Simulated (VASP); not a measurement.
# ZnS: parallel tempering

ZnS, P6_3mc (no. 186), 32 atoms in the cell. PBE, parallel tempering; PAW potentials Zn, S (PBE set).

Ensemble: parallel tempering; Forces from: machine-learned force field; Force field trained on: 24 atoms, 2x1x2 mesh; Temperatures (K): 400, 420, 441, 463; Steps between swap attempts: 20.

## Input

01/INCAR:
```
ML_LMLFF = .TRUE.
ML_MODE = run
ML_OUTBLOCK = 10
IBRION = 0
ISYM = 0
ISIF = 2
NSW = 20000
POTIM = 2.0
MDALGO = 3
LANGEVIN_GAMMA = 10 10
RANDOM_SEED = 30818 0 0
IMAGES = 4
LTEMPER = .TRUE.
NTEMPER = 20
TEBEG = 400
TEEND = 400
```

02/INCAR:
```
ML_LMLFF = .TRUE.
ML_MODE = run
ML_OUTBLOCK = 10
IBRION = 0
ISYM = 0
ISIF = 2
NSW = 20000
POTIM = 2.0
MDALGO = 3
LANGEVIN_GAMMA = 10 10
RANDOM_SEED = 30819 0 0
IMAGES = 4
LTEMPER = .TRUE.
NTEMPER = 20
TEBEG = 420
TEEND = 420
```

03/INCAR:
```
ML_LMLFF = .TRUE.
ML_MODE = run
ML_OUTBLOCK = 10
IBRION = 0
ISYM = 0
ISIF = 2
NSW = 20000
POTIM = 2.0
MDALGO = 3
LANGEVIN_GAMMA = 10 10
RANDOM_SEED = 30820 0 0
IMAGES = 4
LTEMPER = .TRUE.
NTEMPER = 20
TEBEG = 441
TEEND = 441
```

04/INCAR:
```
ML_LMLFF = .TRUE.
ML_MODE = run
ML_OUTBLOCK = 10
IBRION = 0
ISYM = 0
ISIF = 2
NSW = 20000
POTIM = 2.0
MDALGO = 3
LANGEVIN_GAMMA = 10 10
RANDOM_SEED = 30821 0 0
IMAGES = 4
LTEMPER = .TRUE.
NTEMPER = 20
TEBEG = 463
TEEND = 463
```

INCAR:
```
SYSTEM = ZnS
ML_LMLFF = .TRUE. ; ML_MODE = run
ML_OUTBLOCK = 10 ; IBRION = 0
ISYM = 0 ; ISIF = 2
NSW = 20000 ; POTIM = 2.0
MDALGO = 3 ; LANGEVIN_GAMMA = 10 10
RANDOM_SEED = 30818 0 0 ; IMAGES = 4
LTEMPER = .TRUE. ; NTEMPER = 20
TEBEG = 400 ; TEEND = 400
```

KPOINTS:
```
k-points
0
Gamma
  1 1 1
```

01/POSCAR:
```
ZnS
1.0
    7.6220000000      0.0000000000      0.0000000000
   -3.8110000000      6.6008456276      0.0000000000
    0.0000000000      0.0000000000     12.4680000000
Zn S
16 16
Direct
    0.3333333334      0.1666666666      0.2500000000
    0.3333333334      0.1666666666      0.7500000000
    0.3333333334      0.6666666667      0.2500000000
    0.3333333334      0.6666666667      0.7500000000
    0.8333333334      0.1666666666      0.2500000000
    0.8333333334      0.1666666666      0.7500000000
    0.8333333334      0.6666666667      0.2500000000
    0.8333333334      0.6666666667      0.7500000000
    0.1666666666      0.3333333334      0.0000000000
    0.1666666666      0.3333333334      0.5000000000
    0.1666666667      0.8333333334      0.0000000000
    0.1666666667      0.8333333334      0.5000000000
    0.6666666667      0.3333333334      0.0000000000
    0.6666666667      0.3333333334      0.5000000000
    0.6666666667      0.8333333334      0.0000000000
    0.6666666667      0.8333333334      0.5000000000
    0.3333333334      0.1666666666      0.4425000000
    0.3333333334      0.1666666666      0.9425000000
    0.3333333334      0.6666666667      0.4425000000
    0.3333333334      0.6666666667      0.9425000000
    0.8333333334      0.1666666666      0.4425000000
    0.8333333334      0.1666666666      0.9425000000
    0.8333333334      0.6666666667      0.4425000000
    0.8333333334      0.6666666667      0.9425000000
    0.1666666666      0.3333333334      0.1925000000
    0.1666666666      0.3333333334      0.6925000000
    0.1666666667      0.8333333334      0.1925000000
    0.1666666667      0.8333333334      0.6925000000
    0.6666666667      0.3333333334      0.1925000000
    0.6666666667      0.3333333334      0.6925000000
    0.6666666667      0.8333333334      0.1925000000
    0.6666666667      0.8333333334      0.6925000000
```

02/POSCAR:
```
ZnS
1.0
    7.6220000000      0.0000000000      0.0000000000
   -3.8110000000      6.6008456276      0.0000000000
    0.0000000000      0.0000000000     12.4680000000
Zn S
16 16
Direct
    0.3333333334      0.1666666666      0.2500000000
    0.3333333334      0.1666666666      0.7500000000
    0.3333333334      0.6666666667      0.2500000000
    0.3333333334      0.6666666667      0.7500000000
    0.8333333334      0.1666666666      0.2500000000
    0.8333333334      0.1666666666      0.7500000000
    0.8333333334      0.6666666667      0.2500000000
    0.8333333334      0.6666666667      0.7500000000
    0.1666666666      0.3333333334      0.0000000000
    0.1666666666      0.3333333334      0.5000000000
    0.1666666667      0.8333333334      0.0000000000
    0.1666666667      0.8333333334      0.5000000000
    0.6666666667      0.3333333334      0.0000000000
    0.6666666667      0.3333333334      0.5000000000
    0.6666666667      0.8333333334      0.0000000000
    0.6666666667      0.8333333334      0.5000000000
    0.3333333334      0.1666666666      0.4425000000
    0.3333333334      0.1666666666      0.9425000000
    0.3333333334      0.6666666667      0.4425000000
    0.3333333334      0.6666666667      0.9425000000
    0.8333333334      0.1666666666      0.4425000000
    0.8333333334      0.1666666666      0.9425000000
    0.8333333334      0.6666666667      0.4425000000
    0.8333333334      0.6666666667      0.9425000000
    0.1666666666      0.3333333334      0.1925000000
    0.1666666666      0.3333333334      0.6925000000
    0.1666666667      0.8333333334      0.1925000000
    0.1666666667      0.8333333334      0.6925000000
    0.6666666667      0.3333333334      0.1925000000
    0.6666666667      0.3333333334      0.6925000000
    0.6666666667      0.8333333334      0.1925000000
    0.6666666667      0.8333333334      0.6925000000
```

03/POSCAR:
```
ZnS
1.0
    7.6220000000      0.0000000000      0.0000000000
   -3.8110000000      6.6008456276      0.0000000000
    0.0000000000      0.0000000000     12.4680000000
Zn S
16 16
Direct
    0.3333333334      0.1666666666      0.2500000000
    0.3333333334      0.1666666666      0.7500000000
    0.3333333334      0.6666666667      0.2500000000
    0.3333333334      0.6666666667      0.7500000000
    0.8333333334      0.1666666666      0.2500000000
    0.8333333334      0.1666666666      0.7500000000
    0.8333333334      0.6666666667      0.2500000000
    0.8333333334      0.6666666667      0.7500000000
    0.1666666666      0.3333333334      0.0000000000
    0.1666666666      0.3333333334      0.5000000000
    0.1666666667      0.8333333334      0.0000000000
    0.1666666667      0.8333333334      0.5000000000
    0.6666666667      0.3333333334      0.0000000000
    0.6666666667      0.3333333334      0.5000000000
    0.6666666667      0.8333333334      0.0000000000
    0.6666666667      0.8333333334      0.5000000000
    0.3333333334      0.1666666666      0.4425000000
    0.3333333334      0.1666666666      0.9425000000
    0.3333333334      0.6666666667      0.4425000000
    0.3333333334      0.6666666667      0.9425000000
    0.8333333334      0.1666666666      0.4425000000
    0.8333333334      0.1666666666      0.9425000000
    0.8333333334      0.6666666667      0.4425000000
    0.8333333334      0.6666666667      0.9425000000
    0.1666666666      0.3333333334      0.1925000000
    0.1666666666      0.3333333334      0.6925000000
    0.1666666667      0.8333333334      0.1925000000
    0.1666666667      0.8333333334      0.6925000000
    0.6666666667      0.3333333334      0.1925000000
    0.6666666667      0.3333333334      0.6925000000
    0.6666666667      0.8333333334      0.1925000000
    0.6666666667      0.8333333334      0.6925000000
```

04/POSCAR:
```
ZnS
1.0
    7.6220000000      0.0000000000      0.0000000000
   -3.8110000000      6.6008456276      0.0000000000
    0.0000000000      0.0000000000     12.4680000000
Zn S
16 16
Direct
    0.3333333334      0.1666666666      0.2500000000
    0.3333333334      0.1666666666      0.7500000000
    0.3333333334      0.6666666667      0.2500000000
    0.3333333334      0.6666666667      0.7500000000
    0.8333333334      0.1666666666      0.2500000000
    0.8333333334      0.1666666666      0.7500000000
    0.8333333334      0.6666666667      0.2500000000
    0.8333333334      0.6666666667      0.7500000000
    0.1666666666      0.3333333334      0.0000000000
    0.1666666666      0.3333333334      0.5000000000
    0.1666666667      0.8333333334      0.0000000000
    0.1666666667      0.8333333334      0.5000000000
    0.6666666667      0.3333333334      0.0000000000
    0.6666666667      0.3333333334      0.5000000000
    0.6666666667      0.8333333334      0.0000000000
    0.6666666667      0.8333333334      0.5000000000
    0.3333333334      0.1666666666      0.4425000000
    0.3333333334      0.1666666666      0.9425000000
    0.3333333334      0.6666666667      0.4425000000
    0.3333333334      0.6666666667      0.9425000000
    0.8333333334      0.1666666666      0.4425000000
    0.8333333334      0.1666666666      0.9425000000
    0.8333333334      0.6666666667      0.4425000000
    0.8333333334      0.6666666667      0.9425000000
    0.1666666666      0.3333333334      0.1925000000
    0.1666666666      0.3333333334      0.6925000000
    0.1666666667      0.8333333334      0.1925000000
    0.1666666667      0.8333333334      0.6925000000
    0.6666666667      0.3333333334      0.1925000000
    0.6666666667      0.3333333334      0.6925000000
    0.6666666667      0.8333333334      0.1925000000
    0.6666666667      0.8333333334      0.6925000000
```

Commands:
```
cat potpaw_PBE.64/Zn/POTCAR potpaw_PBE.64/S/POTCAR > POTCAR
cp ../ML_FF ML_FF
cp ../ML_FF 01/ML_FF
cp ../ML_FF 02/ML_FF
cp ../ML_FF 03/ML_FF
cp ../ML_FF 04/ML_FF
mpirun -np 8 vasp_std > vasp.out
```

## Result

- Force error on the training data (eV/Å): 0.022
- Energy error on the training data (eV/atom): 0.0012

Mean potential energy by target temperature, over all images (they swap their temperatures):

| Target temperature (K) | Mean potential energy (eV/atom) |
|---|---|
| 400 | -3.3528 |
| 420 | -3.3504 |
| 441 | -3.3478 |
| 463 | -3.3446 |

01/OSZICAR:
```
10 T=   262. E= -.10720426E+03 F= -.10828670E+03 E0= -.10828670E+03  EK= 0.10824E+01 SP= 0.00E+00 SK= 0.00E+00
     20 T=   253. E= -.10698778E+03 F= -.10803506E+03 E0= -.10803506E+03  EK= 0.10473E+01 SP= 0.00E+00 SK= 0.00E+00
[... electronic steps left out from here on, one line in 133 kept ...]
     30 T=   262. E= -.10693460E+03 F= -.10801807E+03 E0= -.10801807E+03  EK= 0.10835E+01 SP= 0.00E+00 SK= 0.00E+00
   1460 T=   346. E= -.10584129E+03 F= -.10727224E+03 E0= -.10727224E+03  EK= 0.14309E+01 SP= 0.00E+00 SK= 0.00E+00
   2880 T=   457. E= -.10514859E+03 F= -.10703763E+03 E0= -.10703763E+03  EK= 0.18890E+01 SP= 0.00E+00 SK= 0.00E+00
   4310 T=   487. E= -.10505544E+03 F= -.10706896E+03 E0= -.10706896E+03  EK= 0.20135E+01 SP= 0.00E+00 SK= 0.00E+00
   5730 T=   479. E= -.10476589E+03 F= -.10674648E+03 E0= -.10674648E+03  EK= 0.19806E+01 SP= 0.00E+00 SK= 0.00E+00
   7160 T=   474. E= -.10553782E+03 F= -.10749894E+03 E0= -.10749894E+03  EK= 0.19611E+01 SP= 0.00E+00 SK= 0.00E+00
   8580 T=   437. E= -.10563363E+03 F= -.10744166E+03 E0= -.10744166E+03  EK= 0.18080E+01 SP= 0.00E+00 SK= 0.00E+00
  10010 T=   345. E= -.10596715E+03 F= -.10739465E+03 E0= -.10739465E+03  EK= 0.14275E+01 SP= 0.00E+00 SK= 0.00E+00
  11440 T=   304. E= -.10596111E+03 F= -.10721994E+03 E0= -.10721994E+03  EK= 0.12588E+01 SP= 0.00E+00 SK= 0.00E+00
  12860 T=   394. E= -.10532560E+03 F= -.10695515E+03 E0= -.10695515E+03  EK= 0.16295E+01 SP= 0.00E+00 SK= 0.00E+00
  14290 T=   373. E= -.10610071E+03 F= -.10764236E+03 E0= -.10764236E+03  EK= 0.15417E+01 SP= 0.00E+00 SK= 0.00E+00
  15710 T=   384. E= -.10583106E+03 F= -.10742136E+03 E0= -.10742136E+03  EK= 0.15903E+01 SP= 0.00E+00 SK= 0.00E+00
  17140 T=   514. E= -.10540592E+03 F= -.10753386E+03 E0= -.10753386E+03  EK= 0.21279E+01 SP= 0.00E+00 SK= 0.00E+00
  18560 T=   443. E= -.10508638E+03 F= -.10692065E+03 E0= -.10692065E+03  EK= 0.18343E+01 SP= 0.00E+00 SK= 0.00E+00
  19990 T=   569. E= -.10455129E+03 F= -.10690373E+03 E0= -.10690373E+03  EK= 0.23524E+01 SP= 0.00E+00 SK= 0.00E+00
  20000 T=   498. E= -.10483744E+03 F= -.10689649E+03 E0= -.10689649E+03  EK= 0.20590E+01 SP= 0.00E+00 SK= 0.00E+00
```

Limits: the forces come from a machine-learned force field (ML_FF) trained on 24 atoms, 2x1x2 mesh in a run that isn't shown, not from a calculation at each step.

VASP 6.6.1 took 65 s on 8 cores (AMD EPYC 9R45 (Zen 5)), a shared host.
